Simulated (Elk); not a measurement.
## Momentum density of CsCl (Pm-3m)

```
CELL_PARAMETERS angstrom
4.12300 0.00000 0.00000
0.00000 4.12300 0.00000
0.00000 0.00000 4.12300
ATOMIC_POSITIONS crystal
Cs 0.00000 0.00000 0.00000
Cl 0.50000 0.50000 0.50000
```

The conventional cell has a = 4.123 Å, b = 4.123 Å, c = 4.123 Å, α = 90.00°, β = 90.00°, γ = 90.00°. Around Cs (atom 1) lie 8 Cl at 3.57 Å. Cl (atom 2) has 8 Cs at 3.57 Å as nearest neighbours.

Computed, not measured; unless marked otherwise by LDA, all-electron APW+lo in Elk 11.2.3 with local patches, scalar-relativistic. k mesh 8×8×8, Fermi-Dirac smearing of 0.027 eV, RKmax 7.5. Cell and positions are as listed in the database, not relaxed.

The momentum density of the 26 electrons in bands (cores left out) is summed up to 8 bohr⁻¹ and integrated over planes: J(p) = ∬ ρ(p) d²p⊥, in electrons a cell per bohr⁻¹, impulse approximation, no correlation correction.

(1) What are the directional profiles (Cartesian directions)?

(2) How many electrons have |p| along the first direction under 4 bohr⁻¹, and how large is the anisotropy?

## Answers

(1) 

| p (bohr⁻¹) | J[100] | J[110] | J[111] |
| --- | --- | --- | --- |
| 0.00 | 10.285 | 10.294 | 10.322 |
| 0.25 | 9.913 | 9.905 | 9.969 |
| 0.50 | 8.488 | 8.509 | 8.322 |
| 0.75 | 6.270 | 6.228 | 6.322 |
| 1.00 | 3.915 | 3.966 | 4.048 |
| 1.25 | 2.660 | 2.663 | 2.583 |
| 1.50 | 2.073 | 2.041 | 2.025 |
| 1.75 | 1.711 | 1.714 | 1.734 |
| 2.00 | 1.497 | 1.508 | 1.508 |
| 2.25 | 1.346 | 1.344 | 1.347 |
| 2.50 | 1.191 | 1.190 | 1.189 |
| 2.75 | 1.031 | 1.034 | 1.036 |
| 3.00 | 0.882 | 0.881 | 0.879 |
| 3.25 | 0.738 | 0.736 | 0.734 |
| 3.50 | 0.601 | 0.603 | 0.605 |
| 3.75 | 0.486 | 0.486 | 0.489 |
| 4.00 | 0.388 | 0.386 | 0.384 |

(2) Twice the area under J[100] is 24.07 (the cutoff trims the planes, and the coarse grid in p adds an error of a per cent or so) of 26; the rest lies at higher momentum, in the tails that orthogonality to the cores and any tightly bound shells give, or beyond the cutoff. Against J[100], the largest difference is J[111] − J[100] near p = 0.50, -0.166, or -1.6 % of J(0).

Keep in mind: this read-out of Elk was held against a second program or published values on a few crystals only; momentum cutoff trims the tails of tight shells.

Cost: the Elk run behind this (2 atoms in its input, one SCF iteration) took 1.9 min of wall time on one thread of Arm Neoverse V1. Command: `OMP_NUM_THREADS=1 elk`. The host was shared, so the time is rough.
